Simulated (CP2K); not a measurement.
# KI (Fm-3m) in CP2K: single point with PBE

Aim: the single point of KI with PBE.

Program: CP2K 2026.2. These are calculated values, not measurements. Logs are shortened: lines on timing, memory, paths and dates and some standing lists are left out, and cuts for length are marked.

## (1) The cell of the first run

Symmetry: Fm-3m, No. 225, cubic system. The conventional cell has a = 7.066 Å, b = 7.066 Å, c = 7.066 Å, α = 90.00°, β = 90.00°, γ = 90.00°. I (site symmetry m-3m) is surrounded by 6 K at 3.53 Å. K (site symmetry m-3m) is surrounded by 6 I at 3.53 Å.

## (2) Single point, PBE (the cell as VASP's run set it)

Input file ki_scf.inp:

```
&GLOBAL
  PROJECT ki_scf
  RUN_TYPE ENERGY_FORCE
  PRINT_LEVEL LOW
&END GLOBAL
&FORCE_EVAL
  METHOD QS
  STRESS_TENSOR ANALYTICAL
  &DFT
    BASIS_SET_FILE_NAME BASIS_MOLOPT_UZH
    POTENTIAL_FILE_NAME POTENTIAL_UZH
    &MGRID
      CUTOFF 450
      REL_CUTOFF 60
      NGRIDS 5
    &END MGRID
    &QS
      METHOD GPW
      EPS_DEFAULT 1.0E-10
    &END QS
    &KPOINTS
      SCHEME MONKHORST-PACK 7 7 7
      GAMMA_CENTERED T
      SYMMETRY T
      SYMMETRY_BACKEND SPGLIB
    &END KPOINTS
    &SCF
      SCF_GUESS ATOMIC
      EPS_SCF 1.0E-6
      MAX_SCF 100
      ADDED_MOS 10
      CHOLESKY OFF
      EPS_EIGVAL 1.0E-7
      &DIAGONALIZATION ON
        ALGORITHM STANDARD
      &END DIAGONALIZATION
      &MIXING ON
        METHOD BROYDEN_MIXING
        ALPHA 0.4
        BETA 1.5
        NBUFFER 8
      &END MIXING
      &SMEAR ON
        METHOD GAUSSIAN
        SIGMA [eV] 0.1
      &END SMEAR
    &END SCF
    &XC
      &XC_FUNCTIONAL
        &GGA_X_PBE
        &END GGA_X_PBE
        &GGA_C_PBE
        &END GGA_C_PBE
      &END XC_FUNCTIONAL
    &END XC
    &PRINT
      &KPOINTS ON
      &END KPOINTS
      &MULLIKEN ON
      &END MULLIKEN
      &MO ON
        ENERGIES T
        OCCUPATION_NUMBERS T
        &EACH
          QS_SCF 0
        &END EACH
        ADD_LAST NUMERIC
      &END MO
      &E_DENSITY_CUBE ON
        STRIDE 1
      &END E_DENSITY_CUBE
      &V_HARTREE_CUBE ON
        STRIDE 1
      &END V_HARTREE_CUBE
      &ELF_CUBE ON
        STRIDE 1
      &END ELF_CUBE
    &END PRINT
  &END DFT
  &SUBSYS
    &CELL
      A 4.9960983200 0.0000000000 0.0000000000
      B 2.4980491600 4.3267480649 0.0000000000
      C 2.4980491600 1.4422493550 4.0792971963
      PERIODIC XYZ
    &END CELL
    &COORD
      SCALED
      I   0.5000000000 0.5000000000 0.5000000000
      K   0.0000000000 0.0000000000 0.0000000000
    &END COORD
    &KIND I
      BASIS_SET TZVP-MOLOPT-PBE-GTH-q7
      POTENTIAL GTH-PBE-q7
    &END KIND
    &KIND K
      BASIS_SET TZVP-MOLOPT-PBE-GTH-q9
      POTENTIAL GTH-PBE-q9
    &END KIND
    &PRINT
      &ATOMIC_COORDINATES ON
      &END ATOMIC_COORDINATES
      &CELL ON
      &END CELL
    &END PRINT
  &END SUBSYS
  &PRINT
    &FORCES ON
    &END FORCES
    &STRESS_TENSOR ON
    &END STRESS_TENSOR
  &END PRINT
&END FORCE_EVAL
```

Potentials or basis: POTENTIAL_UZH I GTH-PBE-q7, K GTH-PBE-q9; TZVP-MOLOPT-PBE-GTH basis.

Command:

```console
$ OMP_NUM_THREADS=1 cp2k.psmp -i ki_scf.inp -o ki_scf.out
```

ki_scf.out:

```text

 CP2K| version string:                                       CP2K version 2026.2
 CP2K| Input file name                                                ki_scf.inp

 GLOBAL| Force Environment number                                              1
 GLOBAL| Basis set file name                                    BASIS_MOLOPT_UZH
 GLOBAL| Potential file name                                       POTENTIAL_UZH
 GLOBAL| MM Potential file name                                     MM_POTENTIAL
 GLOBAL| Coordinate file name                                      __STD_INPUT__
 GLOBAL| Method name                                                        CP2K
 GLOBAL| Project name                                                     ki_scf
 GLOBAL| Run type                                                   ENERGY_FORCE
 GLOBAL| FFT library                                                       FFTW3
[... 8 lines left out ...]
 GLOBAL| CPU model name                                                  UNKNOWN

 CELL| Volume [angstrom^3]:                                            88.181591
 CELL| Vector a [angstrom]:       4.996     0.000     0.000   |a| =     4.996098
 CELL| Vector b [angstrom]:       2.498     4.327     0.000   |b| =     4.996098
 CELL| Vector c [angstrom]:       2.498     1.442     4.079   |c| =     4.996098
 CELL| Angle (b,c), alpha [degree]:                                    60.000000
 CELL| Angle (a,c), beta  [degree]:                                    60.000000
 CELL| Angle (a,b), gamma [degree]:                                    60.000000
 CELL| Numerically orthorhombic:                                              NO
 CELL| Periodicity                                                           XYZ

 CELL_REF| Volume [angstrom^3]:                                        88.181591
 CELL_REF| Vector a [angstrom     4.996     0.000     0.000   |a| =     4.996098
 CELL_REF| Vector b [angstrom     2.498     4.327     0.000   |b| =     4.996098
 CELL_REF| Vector c [angstrom     2.498     1.442     4.079   |c| =     4.996098
 CELL_REF| Angle (b,c), alpha [degree]:                                60.000000
 CELL_REF| Angle (a,c), beta  [degree]:                                60.000000
 CELL_REF| Angle (a,b), gamma [degree]:                                60.000000
 CELL_REF| Numerically orthorhombic:                                          NO
 CELL_REF| Periodicity                                                       XYZ
[... 12 lines left out ...]
                             - Atoms:                                          2
                             - Shell sets:                                     2
                             - Shells:                                        15
                             - Primitive Cartesian functions:                 10
                             - Cartesian basis functions:                     37
                             - Spherical basis functions:                     35

  Maximum angular momentum of- Orbital basis functions:                        2
                             - Local part of the GTH pseudopotential:          2
                             - Non-local part of the GTH pseudopotential:      4

 MODULE QUICKSTEP: ATOMIC COORDINATES IN ANGSTROM

   Atom Kind Element         X             Y             Z       Z(eff)     Mass
      1    1 I    53      4.996098      2.884499      2.039649   7.0000 126.9045
      2    2 K    19      0.000000      0.000000      0.000000   9.0000  39.0983

 SCF PARAMETERS         Density guess:                                    ATOMIC
[... 9 lines left out ...]
                        --------------------------------------------------------
                        level_shift [a.u.]:                             0.000000
                        added MOs                                        10    0
                        --------------------------------------------------------
                        Mixing method:                            BROYDEN_MIXING
                                                charge density mixing in g-space
                        --------------------------------------------------------
                        Smear method:                                   GAUSSIAN
                        Smearing width (sigma) [a.u.]:                  3.67E-03
                        Accuracy threshold:                             1.00E-10
                        --------------------------------------------------------
                        No outer SCF

 *******************************************************************************
                                    Kpoints
 *******************************************************************************
 BRILLOUIN| K-point scheme                                        Monkhorst-Pack
 BRILLOUIN| K-Point grid                                             7    7    7
 BRILLOUIN| Gamma-centered k-point mesh                                     ON
 BRILLOUIN| K-point symmetry accuracy                               0.100000E-05
 BRILLOUIN| K-Point point group symmetrization                                ON
 BRILLOUIN| Symmetry backend                                             SPGLIB
 BRILLOUIN| Symmetry reduction method                                    SPGLIB
 BRILLOUIN| Wavefunction type                                            COMPLEX
 BRILLOUIN| List of Kpoints [2 Pi/Bohr]                                       20
 BRILLOUIN| Number           Weight            X              Y              Z
 BRILLOUIN|     1           0.02332       -0.42857       -0.42857       -0.42857
 BRILLOUIN|     2           0.06997       -0.42857       -0.42857       -0.28571
 BRILLOUIN|     3           0.06997       -0.42857       -0.42857       -0.14286
 BRILLOUIN|     4           0.01749       -0.42857       -0.42857        0.00000
 BRILLOUIN|     5           0.03499       -0.42857       -0.42857        0.14286
 BRILLOUIN|     6           0.06997       -0.42857       -0.42857        0.28571
[... 12 lines left out ...]
 BRILLOUIN|    19           0.01749       -0.14286       -0.14286        0.00000
 BRILLOUIN|    20           0.00292        0.00000        0.00000        0.00000
 *******************************************************************************

 Extrapolation method: initial_guess

 Number of electrons:                                                         16
 Number of occupied orbitals:                                                  8
 Number of molecular orbitals:                                                18

 Number of orbital functions:                                                 35
 Number of independent orbital functions:                                     35

 SCF WAVEFUNCTION OPTIMIZATION

  Step     Update method      Time    Convergence         Total energy    Change
  ------------------------------------------------------------------------------
     1 NoMix/Diag. 0.40E+00    1.1     0.60028797       -39.8388672474 -3.98E+01
     2 Broy./Diag. 0.40E+00    1.3     0.01151198       -39.5696457246  2.69E-01
     3 Broy./Diag. 0.40E+00    1.3     0.04872892       -39.7352847388 -1.66E-01
     4 Broy./Diag. 0.40E+00    1.3     0.00824897       -39.8796770924 -1.44E-01
     5 Broy./Diag. 0.40E+00    1.3     0.00352946       -39.8574678360  2.22E-02
     6 Broy./Diag. 0.40E+00    1.3     0.00094883       -39.8533693201  4.10E-03
     7 Broy./Diag. 0.40E+00    1.3     0.00020230       -39.8510672191  2.30E-03
     8 Broy./Diag. 0.40E+00    1.3     0.00038619       -39.8473930055  3.67E-03
     9 Broy./Diag. 0.40E+00    1.3     0.00017257       -39.8464230512  9.70E-04
    10 Broy./Diag. 0.40E+00    1.3     0.00008466       -39.8464272029 -4.15E-06
    11 Broy./Diag. 0.40E+00    1.3     0.00002198       -39.8464999490 -7.27E-05
    12 Broy./Diag. 0.40E+00    1.3     0.00000168       -39.8464914536  8.50E-06
    13 Broy./Diag. 0.40E+00    1.3     0.00000162       -39.8464653026  2.62E-05
    14 Broy./Diag. 0.40E+00    1.3     0.00000051       -39.8464585923  6.71E-06

  *** SCF run converged in    14 steps ***

  Electronic density on regular grids:        -16.0000000001       -0.0000000001
  Core density on regular grids:               15.9999999980       -0.0000000020
  Total charge density on r-space grids:       -0.0000000021
  Total charge density g-space grids:          -0.0000000021

  Overlap energy of the core charge distribution:               0.00000000000000
  Self energy of the core charge distribution:                -85.08654291658704
  Core Hamiltonian energy:                                     19.04666080868528
  Hartree energy:                                              32.84531558910727
  Exchange-correlation energy:                                 -6.65189207346338
  Smearing free energy correction:                             -0.00000000000000
  Fermi energy:                                                 0.13382428995234

  Total energy:                                               -39.84645859225786
  Total energy (extrapolated to sigma->0):                    -39.84645859225786

 MO| EIGENVALUES AND OCCUPATION NUMBERS FOR K POINT 1
 MO|
 MO|  Index      Eigenvalue [a.u.]        Eigenvalue [eV]             Occupation
 MO|      1              -1.033046             -28.110599               2.000000
 MO|      2              -0.431603             -11.744515               2.000000
 MO|      3              -0.426754             -11.612566               2.000000
 MO|      4              -0.426754             -11.612565               2.000000
 MO|      5              -0.359032              -9.769769               2.000000
 MO|      6              -0.032459              -0.883247               2.000000
[... 10 lines left out ...]
 MO|     17               0.398109              10.833107               0.000000
 MO|     18               0.535368              14.568118               0.000000
 MO| Sum:                                                              16.000000
 MO| E(Fermi):            0.133824 a.u.          3.641544 eV
 MO| Band gap:            0.216264 a.u.          5.884844 eV
[... 302 lines left out ...]
 MO|
 MO|  Index      Eigenvalue [a.u.]        Eigenvalue [eV]             Occupation
 MO|      1              -1.033073             -28.111349               2.000000
 MO|      2              -0.429967             -11.699987               2.000000
 MO|      3              -0.426712             -11.611433               2.000000
 MO|      4              -0.426712             -11.611433               2.000000
 MO|      5              -0.362379              -9.860829               2.000000
 MO|      6              -0.018684              -0.508413               2.000000
[... 10 lines left out ...]
 MO|     17               0.428710              11.665788               0.000000
 MO|     18               0.583035              15.865183               0.000000
 MO| Sum:                                                              16.000000
 MO| E(Fermi):            0.133824 a.u.          3.641544 eV
 MO| Band gap:            0.200493 a.u.          5.455681 eV

 [... the levels of further k-points ...]

 The electron density is written in Cube    file format to the file:

 ki_scf-ELECTRON_DENSITY-1_0.cube

 !-----------------------------------------------------------------------------!
                     Mulliken Population Analysis

 #  Atom  Element  Kind  Atomic population                           Net charge
       1     I        1          7.686000                             -0.686000
       2     K        2          8.314000                              0.686000
 # Total charge                             16.000000                 -0.000000

 !-----------------------------------------------------------------------------!

               ----- ELF is computed on the real space grid -----

 ELF is written in Cube    file format to the file:

 ki_scf-ELF_S1-1_0.cube

 ENERGY| Total FORCE_EVAL ( QS ) energy [hartree]            -39.846458096871146

 FORCES| Atomic forces [hartree/bohr]
 FORCES|   Atom     x               y               z               |f|
 FORCES|      1  2.56881649E-13  3.47801540E-14  1.44965800E-14   2.59630490E-13
 FORCES|      2 -1.70597878E-14 -3.78740935E-14  9.54034218E-15   4.26204346E-14
 FORCES| Sum     2.39821861E-13 -3.09393949E-15  2.40369222E-14
 FORCES| Total atomic force                                       2.41043297E-13

 STRESS| Analytical stress tensor [bar]
 STRESS|                        x                   y                   z
 STRESS|      x        6.09566166848E+03   4.27110813715E-03  -5.93621293584E-03
 STRESS|      y        4.27110813715E-03   6.09569003023E+03   2.95796592553E-03
 STRESS|      z       -5.93621293584E-03   2.95796592553E-03   6.09572591333E+03
 STRESS| 1/3 Trace                                             6.09569253735E+03
 STRESS| Determinant                                           2.26500497400E+11

 STRESS| Eigenvectors and eigenvalues of the analytical stress tensor [bar]
 STRESS|                        1                   2                   3
 STRESS| Eigenvalues   6.09566043105E+03   6.09569054376E+03   6.09572663722E+03
 STRESS|      x           0.983773397319      0.157359248790     -0.086185669034
 STRESS|      y          -0.151553265216      0.985949807362      0.070246602516
 STRESS|      z           0.096028696384     -0.056045019250      0.993799499541
```

Run time: 24 s. Hardware: 1 thread of Arm Neoverse V2, shared host; peak memory 0.34 GiB.

What came out:

* Free energy: -1084.2773 eV
* Pressure: 0.6 GPa
* Band gap on the k mesh: 3.96 eV, direct
* Mulliken charges: I -0.69; K +0.69 e

Caveat: Mulliken charges move with the basis; spin-orbit coupling is left out, which moves the levels of the heavy elements; an odd mesh through Γ misses points on the zone boundary, where band edges often lie; the basis of atomic orbitals isn't converged, which shifts pressures, moduli and gaps.
